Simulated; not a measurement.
Set up this calculation, as the native input.

* Task: band structure
* Functional: PBEsol
* Potentials or basis: built-in PAW
* Cutoff: 420 eV (not typed: the program's choice for these potentials)
* k mesh: 7 × 7 × 7
* Occupations: fermi-dirac, width 0.05 eV
* Spin: non-collinear spin, ferromagnetic start, spin-orbit coupling
* Starting moments: [[0.0, 0.0, 7.0], [0.0, 0.0, 0.0]] μB
* Path: [["G", "X", "M", "G", "R", "X"], ["M", "R"]]
* Points for each segment of the path: 14

The system is GdZn.

```
Gd Zn
1.0
     3.61800    0.00000    0.00000
     0.00000    3.61800    0.00000
     0.00000    0.00000    3.61800
Gd Zn
1 1
Direct
  0.00000 0.00000 0.00000
  0.50000 0.50000 0.50000
```

The input as run:

input.yaml

```yaml
crystal:
  lattice:
    - [3.618, 0.0, 0.0]
    - [0.0, 3.618, 0.0]
    - [0.0, 0.0, 3.618]
  atoms:
    - { symbol: Gd, position: [0.0, 0.0, 0.0], spin: 7.0, spin_axis: [0.0, 0.0, 7.0] }
    - { symbol: Zn, position: [0.5, 0.5, 0.5] }
hamiltonian:
  xc: pbesol
  pseudopotentials: { kind: paw_fr }
magnetization:
  noncollinear: true
  spin_orbit: true
kpoints:
  mp_grid: { grid: [7, 7, 7] }
  band_path:
    path:
      - [[0.0, 0.0, 0.0], [0.0, 0.5, 0.0], [0.5, 0.5, 0.0], [0.0, 0.0, 0.0], [0.5, 0.5, 0.5], [0.0, 0.5, 0.0]]
      - [[0.5, 0.5, 0.0], [0.5, 0.5, 0.5]]
    npoints: 14
scf:
  occupations: { method: fermi_dirac, width: 0.05 }
  n_extra_bands: 6
output:
  forces: true
  stress: true
  eigenvalues: true
  fatbands: false
```

Potentials or basis: built-in PAW.

Launch:

```bash
$ dft run input.yaml --threads 2 --pin off --max-ram 5632MiB --backend cpu --events-out ev --progress --plain --runs-dir out
```

Results of the run:

| Quantity | Value |
| --- | --- |
| Pressure | -3.8 GPa |
| Band gap on the k mesh | none (metal or under the smearing width) |
| Net moment | 7.38 μB per cell |
| Absolute moment | 7.40 μB per cell |

Caveat: without U or exact exchange the f levels are misplaced, which can close gaps and shift moments and volumes; the PAW data sets come from PBE, with cores solved anew for the run's functional, which leaves a small shift of forces and pressure; the thresholds are loose for stress.

It took 27 s on 2 threads of Intel(R) Xeon(R) Platinum 8124M CPU @ 3.00GHz (Skylake/Cascade Lake), on a shared host, peak memory 0.64 GiB.
